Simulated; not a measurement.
Runs of the program on InCo3N. Symmetry: Pm-3m, No. 221, cubic system. The conventional cell has a = 3.827 Å, b = 3.827 Å, c = 3.827 Å, α = 90.00°, β = 90.00°, γ = 90.00°. In (site symmetry m-3m) is surrounded by 12 Co at 2.71 Å. Co (site symmetry 4/mmm) has 2 N at 1.91 Å as nearest neighbours. N (site symmetry m-3m) is surrounded by 6 Co at 1.91 Å. The cell comes from a database or a generator and needn't be the stable form of this composition.

```csv
spin,k mesh,gap on the mesh (eV),pressure (GPa),moment (μB)
"collinear, ferrimagnetic start",7 × 7 × 7,none,3.4,2.80
"collinear, ferromagnetic start",7 × 7 × 7,none,3.4,2.80
off,7 × 7 × 7,none,(a),-
"collinear, antiferromagnetic start",7 × 7 × 7,none,2.2,0.58
"collinear, random start",7 × 7 × 7,none,3.4,2.80
"non-collinear, random start",5 × 5 × 5,none,3.4,2.78
```

Alike in all rows: task single point; level PBE; potentials or basis built-in PAW; cell as given; cutoff (eV) 420; smearing fermi-dirac 0.05 eV.

Q: Fill in the values left out.

A: (a) 0.5.

Caveats: the starting moments weren't kept (some runs).

A k mesh can miss the band edges, and the runs leave out spin-orbit coupling on In.

A gap of «none» marks a metal or a gap under the smearing width.

Timing: 6 timed runs behind this (PBE single point; inputs of 5 atoms) needed 1.6 to 80 s of wall time each (median 15 s), on 2 threads of Arm Neoverse V1. Launch command: `dft run input.yaml --threads 2 --pin off --max-ram 5632MiB --backend cpu --events-out ev --progress --plain --runs-dir out`. The hosts were shared, so the times are rough. The program was a development build.
